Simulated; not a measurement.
## How Rb2O stores the work of compression

The calculation used DFT PBE, scalar-relativistic, plane waves, PAW. Settings: 420 eV cutoff, 8×8×8 k-mesh, Gaussian smearing of 0.02 eV, no spin polarisation.

Starting point, cell and atoms relaxed:

```
Rb O
1.0
     0.00000    3.43433    3.43433
     3.43433    0.00000    3.43433
     3.43433    3.43433    0.00000
Rb O
2 1
Direct
  0.25000 0.25000 0.25000
  0.75000 0.75000 0.75000
  0.00000 0.00000 0.00000
```

Cell and atoms were relaxed at each target pressure within the start's symmetry (Fm-3m), at zero temperature; other phases can be more stable under pressure. H = E + PV with P the target; E is the free energy at the smearing used, whose derivative the pressure is, per atom and counted from zero pressure.

```tsv
P (GPa)	V (Å³/atom)	E − E0 (meV)	H − H0 (meV)
0	27.004	0.0	0.0
1	25.940	3.3	165.2
4	23.723	36.2	628.5
12	20.465	188.9	1721.7
25	17.788	486.2	3261.9
50	15.165	1076.4	5809.0
90	13.016	1986.4	9298.2
```

**Question.** Thermodynamics gives dH/dP = V along a relaxed path. Integrate V over P by the trapezoid rule and compare with the computed enthalpies.

**Answer.** With 1 eV/Å³ = 160.22 GPa, each step adds the mean volume times ΔP / 160.22:
```tsv
P (GPa)	∫V dP (meV)	H − H0 (meV)	difference (meV)
1	165.2	165.2	0.0
4	630.2	628.5	1.7
12	1733.4	1721.7	11.7
25	3285.3	3261.9	23.5
50	5856.3	5809.0	47.2
90	9374.1	9298.2	76.0
```

V(P) curves upward, so the trapezoid rule runs high; integrating a smooth curve through the same points puts that excess at about 75.1 meV at 90 GPa, against the 76.0 meV found.

**Question.** At 90 GPa, how much of the enthalpy change is stored energy and how much is the PV term?

**Answer.** E rises by 1986 meV/atom and PV is 90 × 13.016 / 160.22 = 7312 meV/atom, so PV makes 79 % of ΔH. So between rival structures at high pressure a small difference in volume can outweigh the difference in energy: 1 % of this volume is worth 73.1 meV/atom at this pressure.

**Question.** What bulk modulus do the lowest pressures give?

**Answer.** From the pressures that the runs reached, -0.93 GPa (28.274 Å³) and 1.01 GPa (25.940 Å³), B = −ΔP/Δln V = 1.94 / 0.0862 = 22 GPa, a mean over that range. Where layers or molecules are held by dispersion forces, this functional describes the zero-pressure volume and B poorly.

**Question.** The gap is 1.190 eV at -0.93 GPa and 1.447 eV at 1.01 GPa. What pressure coefficient and volume deformation potential follow?

**Answer.** dE_g/dP = 132.8 meV/GPa, and a_V = dE_g/d ln V = −B dE_g/dP = -2.99 eV. If the edges move to other points of the zone within the range, this is a mean of two slopes. Gaps are Kohn–Sham gaps over the whole zone.

Timing: 15 of the runs behind this (inputs of 3 atoms) took 3.4 to 16 s of wall time each (median 6.4 s), on 1 to 4 threads of Arm Neoverse V1 (where recorded). For example: PBE cell relaxation, 4.8 s on 4 threads. Some hosts were shared with other jobs. The program was a development build.
